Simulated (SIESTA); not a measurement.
Runs of SIESTA 5.4.2 on CrSBr. Symmetry: Pmmn, No. 59, orthorhombic system. The conventional cell has a = 3.540 Å, b = 4.755 Å, c = 8.394 Å, α = 90.00°, β = 90.00°, γ = 90.00°. Br (site symmetry mm2) has 2 Cr at 2.51 Å as nearest neighbours. Cr (site symmetry mm2) has 4 S at 2.39 to 2.42 Å and 2 Br at 2.51 Å as nearest neighbours. S (site symmetry mm2) is surrounded by 4 Cr at 2.39 to 2.42 Å. The cell is a database's computed one.

```csv
task,level,potentials or basis,energy shift,gap on the mesh (eV),pressure (GPa),moment (μB),largest force (eV/Å)
band structure,LDA,"PseudoDojo 0.4 standard (LDA files), DZP (energy shift 0.002 Ry)",0.002 Ry,(c),-5.1,6.00,0.37
band structure,BLYP,"PseudoDojo 0.4 standard (PBE files), DZP (energy shift 0.003 Ry; two zetas on semicore shells)",0.003 Ry,(a),4.0,6.00,0.44
band structure,PBEsol,"PseudoDojo 0.4 standard (PBEsol files), DZP (energy shift 0.003 Ry; two zetas on semicore shells)",0.003 Ry,0.21,(b),6.00,0.25
band structure,LDA,"PseudoDojo 0.4 standard (LDA files), DZP (energy shift 0.003 Ry; two zetas on semicore shells)",0.003 Ry,0.10,-5.1,6.00,0.40
```

Alike in all rows: spin collinear, ferromagnetic start; cell as given; k mesh 8 × 6 × 3; smearing fermi-dirac 0.05 eV; grid cutoff 800 Ry.

Problem. Estimate the missing entries.

Solution. (a) 0.39; (b) -2.7; (c) none.

Caveats: the basis of atomic orbitals isn't converged, which shifts pressures, moduli and gaps; only a ferromagnetic start was run, and an antiferromagnetic order may lie lower in energy; semicore shells carry a single zeta, which can move pressures by several GPa and volumes by a few percent (some runs); semilocal functionals often make such compounds metallic where correlation or magnetic order opens a gap, which also shifts bond lengths (some runs); the potentials were made for another functional, which shifts forces and pressure (some runs).

A k mesh can miss the band edges, and the runs leave out spin-orbit coupling on Br.

Not every run made on this cell is shown here.

Wall times with 6 atoms in the input: BLYP band structure, 2 min; LDA band structure (2 runs), 3.9 to 4.5 min each; PBEsol band structure, 4.3 min. They ran on one thread of various AMD EPYC, Arm Neoverse and Intel Xeon processors. The times give a sense of scale, and aren't a controlled comparison. The hosts were shared with other jobs.
